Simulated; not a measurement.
Write the native input for the program that does the following.

| Property | Result |
| --- | --- |
| Task | single point |
| Functional | PBE |
| Potentials or basis | built-in PAW |
| Cutoff | 600 eV |
| Density cutoff | 2400 eV |
| k mesh | 5 × 5 × 5 |
| Occupations | fermi-dirac, width 0.05 eV |
| Spin | no spin polarisation |

Crystal: SiO2.

```
CELL_PARAMETERS angstrom
3.97557 2.29530 2.61654
-3.97557 2.29530 2.61654
0.00000 -4.59060 2.61654
ATOMIC_POSITIONS crystal
Si 0.28433 0.50000 0.71567
Si 0.50000 0.71567 0.28433
Si 0.71567 0.28433 0.50000
O 0.33352 0.66648 0.00000
O 0.66648 0.00000 0.33352
O 0.00000 0.33352 0.66648
O 0.69051 0.50000 0.30949
O 0.50000 0.30949 0.69051
O 0.30949 0.69051 0.50000
```

The cell comes from a database or a generator and needn't be the stable form of this composition.

One way to write it, as run:

input.yaml

```yaml
crystal:
  lattice:
    - [3.9755720963, 2.29529762, 2.6165425814]
    - [-3.9755720963, 2.29529762, 2.6165425814]
    - [0.0, -4.59059524, 2.6165425814]
  atoms:
    - { symbol: Si, position: [0.28432908, 0.5, 0.71567092] }
    - { symbol: Si, position: [0.5, 0.71567092, 0.28432908] }
    - { symbol: Si, position: [0.71567092, 0.28432908, 0.5] }
    - { symbol: O, position: [0.333518335, 0.666481665, 0.0] }
    - { symbol: O, position: [0.666481665, 0.0, 0.333518335] }
    - { symbol: O, position: [0.0, 0.333518335, 0.666481665] }
    - { symbol: O, position: [0.69051177, 0.5, 0.30948823] }
    - { symbol: O, position: [0.5, 0.30948823, 0.69051177] }
    - { symbol: O, position: [0.30948823, 0.69051177, 0.5] }
hamiltonian:
  xc: pbe
  pseudopotentials: { kind: paw }
kpoints:
  mp_grid: { grid: [5, 5, 5] }
scf:
  occupations: { method: fermi_dirac, width: 0.05 }
basis:
  ecutwfc: "600 eV"
output:
  forces: true
  stress: true
  eigenvalues: true
```

Potentials or basis: built-in PAW.

Command:

```console
$ dft run input.yaml --threads 4 --pin off --max-ram 11264MiB --backend cpu --events-out ev --progress --plain --runs-dir out
```

It gave:

| Item | Value |
| --- | --- |
| Pressure | 4.1 GPa |
| Largest force | 0.421 eV/Å |
| Band gap on the k mesh | 5.71 eV, indirect (least direct gap 5.73 eV) |

Caveat: odd divisions of the mesh miss points on the zone boundary, where band edges often lie, so the gap on the mesh can be too wide.

It took 3.5 s on 4 threads of Arm Neoverse V1, with other jobs on the host, peak memory 0.54 GiB.
